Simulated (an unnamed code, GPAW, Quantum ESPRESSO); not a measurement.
**PdCu3: energy against volume and a worked fit**

It takes space group Pm-3m (No. 221, cubic). The conventional cell has a = 3.690 Å, b = 3.690 Å, c = 3.690 Å, α = 90.00°, β = 90.00°, γ = 90.00°. Pd (site symmetry m-3m) is surrounded by 12 Cu at 2.61 Å. Cu (site symmetry 4/mmm) has 4 Pd at 2.61 Å and 8 Cu at 2.61 Å as nearest neighbours.

The cell was scaled at fixed shape and fractions and run with Quantum ESPRESSO, GBRV 1.5 PBEsol, cutoff 762 eV; PBEsol, k mesh 7 × 7 × 7 on the cell of 4 atoms, fermi-dirac occupations of 0.05 eV, no spin polarisation, no spin-orbit coupling. Energies are those that the program minimises, any entropy of the smearing included. For a metal such a mesh isn't converged to the digits shown.

```tsv
V (Å³/atom)	energy over the lowest row (meV/atom)
11.8072	9.64
12.0584	1.69
12.3096	0.00
12.5609	3.89
12.8121	?
13.0633	25.72
13.3145	42.58
```

Question: Fit the third-order Birch-Murnaghan form, give V0, B0 and B′, and predict the energy left open.

Answer: With y = (V0/V)^(2/3), E = E0 + (9 V0 B0/16) [(y - 1)³ B′ + (y - 1)² (6 - 4y)]. Least squares through the rows shown give V0 = 12.2551 Å³/atom, E0 = -0.12 meV, B0 = 177.1 GPa (1 eV/Å³ = 160.218 GPa) and B′ = 5.15, with a largest miss of 0.01 meV. At V = 12.8121 the form with these constants gives 12.65 meV; the run gave 12.66 meV an atom. Other set-ups at this level, from all their volumes (Å³/atom, GPa): GPAW, PAW data sets generated for this functional: V0 12.332, B0 173.2; the unnamed code, all-electron LAPW, scalar-relativistic: V0 12.211, B0 177.2.

Wall times with 4 atoms in the input: PBEsol equation of state in the unnamed code, 86 s on 2 threads of Arm Neoverse V2. The hosts were shared, so the times are rough. The unnamed code was a development build. Quantum ESPRESSO was version 7.5.
